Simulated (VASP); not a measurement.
# ZrS₂: convergence, band structure

ZrS₂, P-3m1 (no. 164), 3 atoms in the cell. R2SCAN; PAW potentials Zr_sv, S (PBE set). VASP 6.6.1.

Wanted: band energies at the path's corners within 0.02 eV; smallest gap over path and mesh within 0.01 eV.

What the run is for: bands; Route: KPOINTS_OPT.

Caution: the series after EDIFF ran at its loose choice, so their scatter is partly unfinished convergence.

Band energies at the path's corners: the two highest filled and two next bands alone, counted from the valence top.

POSCAR:
```
ZrS2
1.0
    3.6913825498      0.0000000000      0.0000000000
   -1.8456912749      3.1968310632      0.0000000000
    0.0000000000      0.0000000000      6.0410770100
Zr S
1 2
Direct
    0.0000000000      0.0000000000      0.0000000000
    0.3333333333      0.6666666667      0.2379099700
    0.6666666667      0.3333333333      0.7620900300
```

The series start from Plane-wave cutoff (eV): 300; k-point mesh: 6 × 6 × 3; Electronic threshold (eV): 1e-6; Precision mode (PREC): Accurate; Bands in all (NBANDS): 25; Aspherical gradient terms in the spheres (LASPH): yes; Highest l that the mixer handles (LMAXMIX): 4. Each series keeps the choices made before it, and each single choice may use up half of a tolerance.

## Plane-wave cutoff (eV)

| Plane-wave cutoff (eV) | Band energies at the path's corners, largest deviation (eV) | Smallest gap over path and mesh (eV) | Time (s) |
|---|---|---|---|
| 210 | 0.010 | 1.336 | 109 |
| 260 | 0.004 | 1.339 | 123 |
| 300 | 0.001 | 1.337 | 206 |
| 340 | 0.001 | 1.335 | 208 |
| 420 | 0.000 | 1.335 | 318 |
| 520 (reference) | 0.000 | 1.336 | 362 |

Chosen: 260, the loosest value from which every tighter one stays within half of the tolerance.

## k-point mesh

| k-point mesh | Band energies at the path's corners, largest deviation (eV) | Smallest gap over path and mesh (eV) | Time (s) |
|---|---|---|---|
| 2 × 2 × 2 | 0.317 | 1.112 | 90 |
| 3 × 3 × 2 | 0.077 | 1.295 | 96 |
| 4 × 4 × 2 | 0.040 | 1.316 | 101 |
| 5 × 5 × 3 | 0.016 | 1.332 | 114 |
| 6 × 6 × 3 | 0.006 | 1.339 | 123 |
| 7 × 7 × 4 | 0.002 | 1.341 | 149 |
| 9 × 9 × 5 (reference) | 0.000 | 1.343 | 195 |

Chosen: 6 × 6 × 3.

## Electronic threshold (eV)

| Electronic threshold (eV) | Band energies at the path's corners, largest deviation (eV) | Smallest gap over path and mesh (eV) | Time (s) |
|---|---|---|---|
| 0.001 | 0.003 | 1.340 | 88 |
| 0.0001 | 0.001 | 1.339 | 103 |
| 1e-5 | 0.000 | 1.339 | 107 |
| 1e-6 | 0.000 | 1.339 | 123 |
| 1e-7 (reference) | 0.000 | 1.339 | 134 |

Chosen: 0.001.

## Precision mode (PREC)

| Precision mode (PREC) | Band energies at the path's corners, largest deviation (eV) | Smallest gap over path and mesh (eV) | Time (s) |
|---|---|---|---|
| SingleN | 0.006 | 1.334 | 50 |
| Normal | 0.001 | 1.341 | 50 |
| Accurate (reference) | 0.000 | 1.340 | 88 |

Chosen: Normal.

## Bands in all (NBANDS)

| Bands in all (NBANDS) | Band energies at the path's corners, largest deviation (eV) | Smallest gap over path and mesh (eV) | Time (s) |
|---|---|---|---|
| 14 | 0.011 | 1.337 | 32 |
| 15 | 0.003 | 1.339 | 33 |
| 16 | 0.003 | 1.336 | 35 |
| 18 | 0.007 | 1.345 | 39 |
| 25 | 0.004 | 1.341 | 50 |
| 35 (reference) | 0.000 | 1.338 | 68 |

Chosen: 25.

All of these runs have EDIFF = 0.001, as chosen above, so part of the differences may be unfinished self-consistency or another electronic state.

## Aspherical gradient terms in the spheres (LASPH)

| Aspherical gradient terms in the spheres (LASPH) | Band energies at the path's corners, largest deviation (eV) | Smallest gap over path and mesh (eV) | Time (s) |
|---|---|---|---|
| yes | 0.000 | 1.341 | 50 |
| no | 0.008 | 1.344 | 46 |

Chosen: yes; no other choice that stays within half of the tolerance saves 30 % of the time.

## Highest l that the mixer handles (LMAXMIX)

| Highest l that the mixer handles (LMAXMIX) | Band energies at the path's corners, largest deviation (eV) | Smallest gap over path and mesh (eV) | Time (s) |
|---|---|---|---|
| 4 | 0.000 | 1.341 | 50 |
| 2 | 0.001 | 1.339 | 51 |
| 6 | 0.000 | 1.341 | 52 |

Chosen: 4.

## All choices together

| Input | Band energies at the path's corners, largest deviation (eV) | Smallest gap over path and mesh (eV) | Time (s) |
|---|---|---|---|
| the program's defaults (naive) | 0.029 | 1.323 | 41 |
| chosen settings | 0.003 | 1.341 | 50 |
| reference settings throughout | 0.000 | 1.339 | 1539 |

The tolerance is met.

## The input

INCAR:
```
METAGGA = R2SCAN ; ISMEAR = 0
SIGMA = 0.03 ; LWAVE = F
LCHARG = F ; NBANDS = 25
PREC = Normal ; LASPH = T
LREAL = F ; ALGO = Normal
EDIFF = 0.001 ; NELM = 120
GGA_COMPAT = F ; ENCUT = 260
EFERMI = MIDGAP ; LMAXMIX = 4
LMIXTAU = T
```

KPOINTS:
```
Automatic mesh
0
Gamma
  6 6 3
  0 0 0
```

KPOINTS_OPT:
```
path GMKGALHA,LM,KH
12
line-mode
reciprocal
 0.0000000000  0.0000000000  0.0000000000  G
 0.5000000000  0.0000000000  0.0000000000  M

 0.5000000000  0.0000000000  0.0000000000  M
 0.3333333333  0.3333333333  0.0000000000  K

 0.3333333333  0.3333333333  0.0000000000  K
 0.0000000000  0.0000000000  0.0000000000  G

 0.0000000000  0.0000000000  0.0000000000  G
 0.0000000000  0.0000000000  0.5000000000  A

 0.0000000000  0.0000000000  0.5000000000  A
 0.5000000000  0.0000000000  0.5000000000  L

 0.5000000000  0.0000000000  0.5000000000  L
 0.3333333333  0.3333333333  0.5000000000  H

 0.3333333333  0.3333333333  0.5000000000  H
 0.0000000000  0.0000000000  0.5000000000  A

 0.5000000000  0.0000000000  0.5000000000  L
 0.5000000000  0.0000000000  0.0000000000  M

 0.3333333333  0.3333333333  0.0000000000  K
 0.3333333333  0.3333333333  0.5000000000  H
```

Commands:
```
cat potpaw_PBE.64/Zr_sv/POTCAR potpaw_PBE.64/S/POTCAR > POTCAR
mpirun -np 1 vasp_std > vasp.out
```

Limits: r2SCAN gaps are mostly well below measured ones; 12 points a segment give these numbers, but are too few to draw the bands.

The chosen input took VASP 6.6.1 50 s on 1 core (AMD EPYC 7R13 (Zen 3)), a shared host.

## An input that fails: tetrahedra on too few k points

VASP's message: IBZKPT: tetrahedron method fails for NKPT<4. NKPT = 1.

k mesh: 6 × 6 × 3 becomes 1 × 1 × 1.

Changes against the starting input:
```
- ISMEAR = 0
- NELM = 120
+ ISMEAR = -5
+ NELM = 82
```
